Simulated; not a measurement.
Level of theory: DFT PBE, scalar-relativistic, plane waves, PAW. Settings: cutoff 420 eV, Γ-centred meshes no coarser than 0.19 Å⁻¹ for metals and 0.3 Å⁻¹ for insulators (2π included), Gaussian smearing.

These are static lattice energies at zero pressure. Larger cells and other orderings weren't all tried, so the list isn't exhaustive. For metals, differences of a few meV/atom aren't resolved. Spin–orbit coupling is left out. No run is spin-polarised.

4 distinct structures were compared, and 3 of them are shown here.

**Question.** Order these relaxed structures of HfIr₃ by energy, lowest first, with the energy over the lowest of them.
A.

```cif
data_structure
_symmetry_space_group_name_H-M 'P6_3/mmc'
_symmetry_Int_Tables_number 194
_cell_length_a 4.4073
_cell_length_b 4.4073
_cell_length_c 8.2031
_cell_angle_alpha 90.000
_cell_angle_beta 90.000
_cell_angle_gamma 120.000
_cell_volume 137.99
loop_
_atom_site_label
_atom_site_type_symbol
_atom_site_symmetry_multiplicity
_atom_site_Wyckoff_symbol
_atom_site_fract_x
_atom_site_fract_y
_atom_site_fract_z
_atom_site_occupancy
Hf1 Hf 2 c 0.33333 0.66667 0.25000 1
Ir1 Ir 2 b 0.00000 0.00000 0.25000 1
Ir2 Ir 4 f 0.33333 0.66667 0.58004 1
```

B.

```cif
data_structure
_symmetry_space_group_name_H-M 'Pm-3m'
_symmetry_Int_Tables_number 221
_cell_length_a 3.9678
_cell_length_b 3.9678
_cell_length_c 3.9678
_cell_angle_alpha 90.000
_cell_angle_beta 90.000
_cell_angle_gamma 90.000
_cell_volume 62.47
loop_
_atom_site_label
_atom_site_type_symbol
_atom_site_symmetry_multiplicity
_atom_site_Wyckoff_symbol
_atom_site_fract_x
_atom_site_fract_y
_atom_site_fract_z
_atom_site_occupancy
Hf1 Hf 1 a 0.00000 0.00000 0.00000 1
Ir1 Ir 3 c 0.00000 0.50000 0.50000 1
```

C.

```cif
data_structure
_symmetry_space_group_name_H-M 'P6_3/mmc'
_symmetry_Int_Tables_number 194
_cell_length_a 5.6532
_cell_length_b 5.6532
_cell_length_c 4.5443
_cell_angle_alpha 90.000
_cell_angle_beta 90.000
_cell_angle_gamma 120.000
_cell_volume 125.77
loop_
_atom_site_label
_atom_site_type_symbol
_atom_site_symmetry_multiplicity
_atom_site_Wyckoff_symbol
_atom_site_fract_x
_atom_site_fract_y
_atom_site_fract_z
_atom_site_occupancy
Hf1 Hf 2 c 0.33333 0.66667 0.25000 1
Ir1 Ir 6 h 0.83771 0.67542 0.25000 1
```

**Answer.** B (0 meV/atom), C (65 meV/atom), A (841 meV/atom).

Time and hardware: 7 of the runs behind this (PBE cell relaxation) needed 5.2 s to 6.6 min of wall time each (median 26 s), on 1 to 8 threads of various Arm Neoverse and Intel Xeon processors. Launch command of the longest: `dft run input.yaml --threads 1 --pin off --max-ram 2560MiB --backend cpu --events-out ev --progress --plain --runs-dir out`. The hosts were shared, and the program was a development build.
